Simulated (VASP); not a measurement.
# MgTe (Fm-3m) in VASP: equation of state

How stiff is MgTe in PBE, and what volume does it want? The cell is scaled to several volumes.

All numbers are computed with VASP 6.6.1; they aren't measurements. Logs are shortened: lines on timing, memory, paths and dates and some standing lists are left out, and cuts for length are marked.

### Step 1. The crystal as given

Symmetry: Fm-3m, No. 225, cubic system. The conventional cell has a = 5.945 Å, b = 5.945 Å, c = 5.945 Å, α = 90.00°, β = 90.00°, γ = 90.00°. Te (site symmetry m-3m) is surrounded by 6 Mg at 2.97 Å. Mg (site symmetry m-3m) is surrounded by 6 Te at 2.97 Å.

The cell comes from a database or a generator and needn't be the stable form of this composition.

### Step 2. Equation of state, PBE, 24.69 Å³/atom (volume scaled by 0.94)

INCAR

```
SYSTEM = MgTe
ALGO     = Normal         ! electronic algorithm
EDIFF    = 1E-7           ! SCF threshold, eV
ENCUT    = 520            ! plane-wave cutoff, eV
GGA      = PE             ! functional
ISIF     = 2              ! what is computed and relaxed
ISMEAR   = -1             ! smearing method
LASPH    = .True.         ! aspherical terms in the spheres
LCHARG   = .False.        ! write CHGCAR
LREAL    = .False.        ! projectors in reciprocal space
LWAVE    = .False.        ! write WAVECAR
NBANDS   = 11             ! bands
NELM     = 80             ! most SCF steps
PREC     = Accurate       ! precision mode
SIGMA    = 0.05           ! smearing width, eV
```

KPOINTS

```
k-points
0
Gamma
  8 8 8
  0 0 0
```

POSCAR

```
MgTe
1.0
    0.0000000000      2.9117170671      2.9117170671
    2.9117170671      0.0000000000      2.9117170671
    2.9117170671      2.9117170671      0.0000000000
Te Mg
1 1
Direct
    0.5000000000      0.5000000000      0.5000000000
    0.0000000000      0.0000000000      0.0000000000
```

Potentials or basis: VASP PAW PBE potentials, release 64 (Te, Mg).

Run with:

```console
> cat potpaw_PBE.64/Te/POTCAR potpaw_PBE.64/Mg/POTCAR > POTCAR
> mpirun -np 1 vasp_std > vasp.out
```

OUTCAR:

```text
SYSTEM = MgTe
   EDIFF = 1E-7
   ENCUT = 520
   GGA = PE
   ISIF = 2
   ISMEAR = -1
   LASPH = .True.
   LREAL = .False.
   NELM = 80
   PREC = Accurate

 ion  position               nearest neighbor table
   1  0.500  0.500  0.500-   2 2.91   2 2.91   2 2.91   2 2.91   2 2.91   2 2.91
   2  0.000  0.000  0.000-   1 2.91   1 2.91   1 2.91   1 2.91   1 2.91   1 2.91

  LATTYP: Found a face centered cubic cell.
 ALAT       =     5.8234341342

  Lattice vectors:

 A1 = (   0.0000000000,   2.9117170671,   2.9117170671)
 A2 = (   2.9117170671,   0.0000000000,   2.9117170671)
 A3 = (   2.9117170671,   2.9117170671,   0.0000000000)

Analysis of symmetry for initial positions (statically):
=====================================================================
 Subroutine PRICEL returns:
 Original cell was already a primitive cell.

 Routine SETGRP: Setting up the symmetry group for a
 face centered cubic supercell.

 Subroutine GETGRP returns: Found 48 space group operations
 (whereof 48 operations were pure point group operations)
 out of a pool of 48 trial point group operations.

The static configuration has the point symmetry O_h .

Analysis of symmetry for dynamics (positions and initial velocities):
=====================================================================
 Subroutine PRICEL returns:
 Original cell was already a primitive cell.

 Routine SETGRP: Setting up the symmetry group for a
 face centered cubic supercell.

 Subroutine GETGRP returns: Found 48 space group operations
 (whereof 48 operations were pure point group operations)
 out of a pool of 48 trial point group operations.

The dynamic configuration has the point symmetry O_h .

 Subroutine INISYM returns: Found 48 space group operations
 (whereof 48 operations are pure point group operations),
 and found     1 'primitive' translations

----------------------------------------------------------------------------------------

                                     Primitive cell

  volume of cell :      49.3716

  direct lattice vectors                    reciprocal lattice vectors
     0.000000000  2.911717067  2.911717067    -0.171719981  0.171719981  0.171719981
     2.911717067  0.000000000  2.911717067     0.171719981 -0.171719981  0.171719981
     2.911717067  2.911717067  0.000000000     0.171719981  0.171719981 -0.171719981

  length of vectors
     4.117789766  4.117789766  4.117789766     0.297427732  0.297427732  0.297427732

[... 91 lines left out ...]
   ISYM   =      2    0-nonsym 1-usesym 2-fastsym
   POTIM  = 0.5000    time-step for ionic-motion
   TEBEG  =    0.0;   TEEND  =   0.0 temperature during run
   PSTRESS=    0.0 pullay stress
   NELECT =       8.0000    total number of electrons
   NUPDOWN=      -1.0000    fix difference up-down
   EMIN   =  10.00;   EMAX   =-10.00  energy-range for DOS
   EFERMI =   0.00;   METHOD = LEGACY
   ISMEAR =    -1;   SIGMA  =   0.05  broadening in eV -4-tet -1-fermi 0-gaus
   EFERMI_NEDOS =   21; number of points for ismear=-14 and -15
   IALGO  =     38    algorithm
   IMIX   =      4    mixing-type and parameters
     AMIX     =   0.40;   BMIX     =  1.00
     AMIX_MAG =   1.60;   BMIX_MAG =  1.00
  volume/ion in A,a.u.               =      24.69       166.59
  Fermi-wavevector in a.u.,A,eV,Ry     =   0.892508  1.686596 10.838010  0.796571
  Thomas-Fermi vector in A             =   2.014467
   LORBIT       =      0    0 simple, 1 ext, 2 COOP (PROOUT), +10 PAW based schemes
   GGA     = PE    functional components
   LHFCALC =     F    Hartree Fock is set to
   AEXX    =    0.0000 exact exchange contribution
   IVDW    =     0    specifies the selected vdW correction
   LEPSILON=     F    determine dielectric tensor
   LRPA    =     F    only Hartree local field effects (RPA)
 non-spin polarized calculation
  energy-cutoff  :      520.00
  volume of cell :       49.37
 maximum number of plane-waves:      1363
   NGX = 15   NGY = 15   NGZ = 15

 number of electron       8.0000000 magnetization

 Free energy of the ion-electron system (eV)
  ---------------------------------------------------
  ext. energy  EPLUGINS =         0.00000000
  ---------------------------------------------------
  free energy    TOTEN  =        -6.22712754 eV

  energy without entropy =       -6.22700246  energy(sigma->0) =       -6.22706500

 E-fermi :   5.4672     XC(G=0):  -9.3340

 val. band max:        5.2007288314   @ k =   0.0000   0.0000   0.0000
 cond. band min:       5.6686067710   @ k =   0.5000   0.5000   0.0000
 fundamental gap:      0.4678779396
 Fermi energy:         5.4671716836

 k-point     1 :       0.0000    0.0000    0.0000
  band No.  band energies     occupation
      1      -6.5896      2.00000
      2       5.2007      1.99035
      3       5.2007      1.99035
      4       5.2007      1.99035
      5       7.8044      0.00000
      6      11.1419      0.00000
      7      11.1419      0.00000
      8      11.1419      0.00000
      9      13.5001      0.00000
     10      13.5001      0.00000
     11      13.7790      0.00000
[... 379 lines left out ...]
 k-point    29 :      -0.2500    0.5000    0.2500
  band No.  band energies     occupation
      1      -4.8541      2.00000
      2       1.6744      2.00000
      3       1.6744      2.00000
      4       2.2479      2.00000
      5       8.6391      0.00000
      6      10.6092      0.00000
      7      11.6271      0.00000
      8      11.6271      0.00000
      9      16.6012      0.00000
     10      16.6012      0.00000
     11      18.3177      0.00000

------------------------ aborting loop because EDIFF is reached ----------------------------------------

  FORCE on cell =-STRESS in cart. coord.  units (eV):
  Direction    XX          YY          ZZ          XY          YZ          ZX
  --------------------------------------------------------------------------------------
  -------------------------------------------------------------------------------------
  Total        1.2788964      1.2788964      1.2788964      0.0000000      0.0000000     -0.0000000
  in kB       41.5019425     41.5019425     41.5019425      0.0000000      0.0000000     -0.0000000
  external PRESSURE =      41.5019425 kB  Pullay stress =       0.0000000 kB

 VOLUME and BASIS-vectors are now :
 -----------------------------------------------------------------------------
  energy-cutoff  :      520.00
  volume of cell :       49.37
      direct lattice vectors                 reciprocal lattice vectors
     0.000000000  2.911717067  2.911717067    -0.171719981  0.171719981  0.171719981
     2.911717067  0.000000000  2.911717067     0.171719981 -0.171719981  0.171719981
     2.911717067  2.911717067  0.000000000     0.171719981  0.171719981 -0.171719981

 POSITION                                       TOTAL-FORCE (eV/Angst)
 -----------------------------------------------------------------------------------
      2.91172      2.91172      2.91172        -0.000000     -0.000000     -0.000000
      0.00000      0.00000      0.00000         0.000000      0.000000      0.000000
 -----------------------------------------------------------------------------------
    total drift:                               -0.000000     -0.000000      0.000000

  FREE ENERGIE OF THE ION-ELECTRON SYSTEM (eV)
  ---------------------------------------------------
  free  energy   TOTEN  =        -6.2271275382 eV

  energy  without entropy=       -6.2270024604  energy(sigma->0) =       -6.22706500
```

stdout:

```text
POSCAR found type information on POSCAR TeMg
 POSCAR found :  2 types and       2 ions
 scaLAPACK will be used
 LDA part: xc-table for (Slater+PW92), standard interpolation
 POSCAR, INCAR and KPOINTS ok, starting setup
 FFT: planning ... GRIDC
 FFT: planning ... GRID_SOFT
 FFT: planning ... GRID
 WAVECAR not read
 entering main loop
```

Wall time 12 s (1 thread of AMD EPYC 9R45 (Zen 5), shared host); peak memory 0.14 GiB.

Results:

```yaml
Free_energy: -6.2271 eV
Pressure: 4.2 GPa
Band_gap_on_the_k_mesh: 0.47 eV, indirect (least direct gap 2.46 eV)
```

Caveat: spin-orbit coupling is left out, which moves the levels of the heavy elements.

### Step 3. Equation of state, PBE, 25.21 Å³/atom (volume scaled by 0.96)

INCAR

```
PREC     = Accurate       # precision mode
ENCUT    = 520            # plane-wave cutoff, eV
EDIFF    = 1E-7           # SCF threshold, eV
ISMEAR   = -1             # smearing method
SIGMA    = 0.05           # smearing width, eV
LREAL    = F              # projectors in reciprocal space
LASPH    = T              # aspherical terms in the spheres
NELM     = 60             # most SCF steps
ALGO     = Normal         # electronic algorithm
ISIF     = 2              # what is computed and relaxed
LWAVE    = F              # write WAVECAR
LCHARG   = F              # write CHGCAR
GGA      = PE             # functional
NBANDS   = 11             # bands
```

KPOINTS

```
regular mesh
0
Gamma
  8 8 8
```

POSCAR

```
MgTe
1.0
    0.0000000000      2.9322227925      2.9322227925
    2.9322227925      0.0000000000      2.9322227925
    2.9322227925      2.9322227925      0.0000000000
Te Mg
1 1
Direct
    0.5000000000      0.5000000000      0.5000000000
    0.0000000000      0.0000000000      0.0000000000
```

Potentials or basis: VASP PAW PBE potentials, release 64 (Te, Mg).

Run with:

```console
> cat potpaw_PBE.64/Te/POTCAR potpaw_PBE.64/Mg/POTCAR > POTCAR
> mpirun -np 1 vasp_std > vasp.out
```

It took 9.9 s on 1 thread of AMD EPYC 9R45 (Zen 5), shared host; peak memory 0.14 GiB.

The run converged. Its results:

| Property | Result |
| --- | --- |
| Free energy | -6.2501 eV |
| Pressure | 2.9 GPa |
| Band gap on the k mesh | 0.46 eV, indirect (least direct gap 2.39 eV) |

Caveat: spin-orbit coupling is left out, which moves the levels of the heavy elements.

### Step 4. Equation of state, PBE, 25.74 Å³/atom (volume scaled by 0.98)

INCAR

```
SYSTEM = MgTe
ALGO = Normal ; EDIFF = 1E-7
ENCUT = 520 ; GGA = PE
ISIF = 2 ; ISMEAR = -1
LASPH = .TRUE. ; LCHARG = .FALSE.
LREAL = .FALSE. ; LWAVE = .FALSE.
NBANDS = 11 ; NELM = 60
PREC = Accurate ; SIGMA = 0.05
```

KPOINTS

```
k-points
0
G
  8 8 8
  0 0 0
```

POSCAR

```
MgTe
1.0
    0.0000000000      2.9524456577      2.9524456577
    2.9524456577      0.0000000000      2.9524456577
    2.9524456577      2.9524456577      0.0000000000
Te Mg
1 1
Direct
    0.5000000000      0.5000000000      0.5000000000
    0.0000000000      0.0000000000      0.0000000000
```

Run with:

```console
> cat potpaw_PBE.64/Te/POTCAR potpaw_PBE.64/Mg/POTCAR > POTCAR
> mpirun -np 1 vasp_std > vasp.out
```

It took 12 s on 1 thread of AMD EPYC 9R45 (Zen 5), shared host; peak memory 0.14 GiB.

Results (log left out):

```
Free energy            : -6.2650 eV
Pressure               : 1.7 GPa
Band gap on the k mesh : 0.45 eV, indirect (least direct gap 2.32 eV)
```

Caveat: spin-orbit coupling is left out, which moves the levels of the heavy elements.

### Step 5. Equation of state, PBE, 26.79 Å³/atom (volume scaled by 1.02)

INCAR

```
SYSTEM = MgTe
PREC = Accurate
ENCUT = 520
EDIFF = 1E-7
ISMEAR = -1
SIGMA = 0.05
LREAL = .False.
LASPH = .True.
NELM = 80
ALGO = Normal
ISIF = 2
LWAVE = .False.
LCHARG = .False.
GGA = PE
NBANDS = 11
```

KPOINTS

```
Automatic mesh
0
Gamma
  8 8 8
  0 0 0
```

POSCAR

```
MgTe
1.0
    0.0000000000      2.9920805302      2.9920805302
    2.9920805302      0.0000000000      2.9920805302
    2.9920805302      2.9920805302      0.0000000000
Te Mg
1 1
Direct
    0.5000000000      0.5000000000      0.5000000000
    0.0000000000      0.0000000000      0.0000000000
```

Run with:

```console
> cat potpaw_PBE.64/Te/POTCAR potpaw_PBE.64/Mg/POTCAR > POTCAR
> mpirun -np 1 vasp_std > vasp.out
```

Run time: 11 s. Hardware: 1 thread of AMD EPYC 9R45 (Zen 5), shared host; peak memory 0.14 GiB.

It converged, with:

- Free energy: -6.2741 eV
- Pressure: -0.3 GPa
- Band gap on the k mesh: 0.42 eV, indirect (least direct gap 2.06 eV)

Caveat: spin-orbit coupling is left out, which moves the levels of the heavy elements.

### Step 6. Equation of state, PBE, 27.31 Å³/atom (volume scaled by 1.04)

INCAR

```
SYSTEM = MgTe
  PREC = Accurate
  ENCUT = 520
  EDIFF = 1E-7
  ISMEAR = -1
  SIGMA = 0.05
  LREAL = .False.
  LASPH = .True.
  NELM = 80
  ALGO = Normal
  ISIF = 2
  LWAVE = .False.
  LCHARG = .False.
  GGA = PE
  NBANDS = 11
```

KPOINTS

```
regular mesh
0
Gamma
  8 8 8
  0 0 0
```

POSCAR

```
MgTe
1.0
    0.0000000000      3.0115101690      3.0115101690
    3.0115101690      0.0000000000      3.0115101690
    3.0115101690      3.0115101690      0.0000000000
Te Mg
1 1
Direct
    0.5000000000      0.5000000000      0.5000000000
    0.0000000000      0.0000000000      0.0000000000
```

Potentials or basis: VASP PAW PBE potentials, release 64 (Te, Mg).

Run with:

```console
> cat potpaw_PBE.64/Te/POTCAR potpaw_PBE.64/Mg/POTCAR > POTCAR
> mpirun -np 1 vasp_std > vasp.out
```

It took 12 s on 1 thread of AMD EPYC 9R45 (Zen 5), shared host; peak memory 0.15 GiB.

It converged, with:

| Property | Result |
| --- | --- |
| Free energy | -6.2696 eV |
| Pressure | -1.1 GPa |
| Band gap on the k mesh | 0.41 eV, indirect (least direct gap 1.95 eV) |

Caveat: spin-orbit coupling is left out, which moves the levels of the heavy elements.

### Step 7. Equation of state, PBE, 27.84 Å³/atom (volume scaled by 1.06)

INCAR

```
SYSTEM = MgTe
PREC = Accurate ; ENCUT = 520
EDIFF = 1E-7 ; ISMEAR = -1
SIGMA = 0.05 ; LREAL = .FALSE.
LASPH = .TRUE. ; NELM = 60
ALGO = Normal ; ISIF = 2
LWAVE = .FALSE. ; LCHARG = .FALSE.
GGA = PE ; NBANDS = 11
```

KPOINTS

```
Automatic mesh
0
G
  8 8 8
  0 0 0
```

POSCAR

```
MgTe
1.0
    0.0000000000      3.0306922796      3.0306922796
    3.0306922796      0.0000000000      3.0306922796
    3.0306922796      3.0306922796      0.0000000000
Te Mg
1 1
Direct
    0.5000000000      0.5000000000      0.5000000000
    0.0000000000      0.0000000000      0.0000000000
```

Run with:

```console
> cat potpaw_PBE.64/Te/POTCAR potpaw_PBE.64/Mg/POTCAR > POTCAR
> mpirun -np 1 vasp_std > vasp.out
```

Run time: 12 s. Hardware: 1 thread of AMD EPYC 9R45 (Zen 5), shared host; peak memory 0.14 GiB.

The run converged. Its results:

```
Free energy            : -6.2598 eV
Pressure               : -1.9 GPa
Band gap on the k mesh : 0.40 eV, indirect (least direct gap 1.83 eV)
```

Caveat: spin-orbit coupling is left out, which moves the levels of the heavy elements.

### Step 8. Equation of state, PBE

Potentials or basis: VASP PAW PBE potentials, release 64 (Te, Mg).

No new run: the results of the series are fitted here.

What came out:

| Quantity | Value |
| --- | --- |
| Equilibrium volume | 26.63 Å³/atom |
| Bulk modulus | 46 GPa |
| Pressure derivative of the bulk modulus | 4.2 |

Energy against volume, from the lowest point:
| volume (Å³/atom) | energy (meV/atom) |
| --- | --- |
| 24.686 | 23.50 |
| 25.211 | 12.03 |
| 25.736 | 4.54 |
| 26.262 | 0.65 |
| 26.787 | 0.00 |
| 27.312 | 2.27 |
| 27.837 | 7.17 |
